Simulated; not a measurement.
A run of the program is set up as follows.

input.yaml

```yaml
crystal:
  lattice:
    - [-2.2160949951, 2.2160949951, 5.0506525313]
    - [2.2160949951, -2.2160949951, 5.0506525313]
    - [2.2160949951, 2.2160949951, -5.0506525313]
  atoms:
    - { symbol: La, position: [0.57868442, 0.57868442, 0.0] }
    - { symbol: Rh, position: [0.23887923, 0.23887923, 0.0] }
    - { symbol: Ge, position: [0.00037862, 0.00037862, 0.0] }
    - { symbol: Ge, position: [0.84192515, 0.34192515, 0.5] }
    - { symbol: Ge, position: [0.34192515, 0.84192515, 0.5] }
hamiltonian:
  xc: lda
  pseudopotentials: { kind: paw_fr }
magnetization:
  noncollinear: true
  spin_orbit: true
kpoints:
  mp_grid: { grid: [7, 7, 7] }
  band_path:
    path:
      - [[0.0, 0.0, 0.0], [0.0, 0.0, 0.5], [-0.0962613099, 0.0962613099, 0.5], [-0.298130655, 0.298130655, 0.298130655], [0.0, 0.0, 0.0], [0.5, 0.5, -0.5], [0.298130655, 0.701869345, -0.298130655], [0.0, 0.5, 0.0], [0.25, 0.25, 0.25], [0.5, 0.5, -0.0962613099], [0.5, 0.5, -0.5]]
      - [[0.0, 0.0, 0.5], [0.25, 0.25, 0.25]]
    npoints: 14
scf:
  occupations: { method: fermi_dirac, width: 0.05 }
  n_extra_bands: 12
output:
  forces: true
  stress: true
  eigenvalues: true
  fatbands: true
```

Potentials or basis: built-in PAW.

Run with:

```sh
$ dft run input.yaml --threads 2 --pin off --max-ram 5632MiB --backend cpu --events-out ev --progress --plain --runs-dir out
```

Q: Estimate the band gap on the k mesh.

A: None (metal or under the smearing width).

Q: What does it give for the largest force?

A: 0.131 eV/Å.

Q: Estimate the pressure.

A: -5.1 GPa.

Stress tensor (GPa, compression positive):
```
-4.90  0.00  0.00
 0.00 -4.90  0.00
 0.00  0.00 -5.49
```

Caveat: the PAW data sets come from PBE, with cores solved anew for the run's functional, which leaves a small shift of forces and pressure.

Cost: the LDA band structure with spin-orbit coupling behind this (5 atoms in its input) took 2.9 min on 2 threads of Intel Xeon Platinum 8488C (Sapphire Rapids), with a peak memory of 1.5 GiB. The host was shared, and the program was a development build.
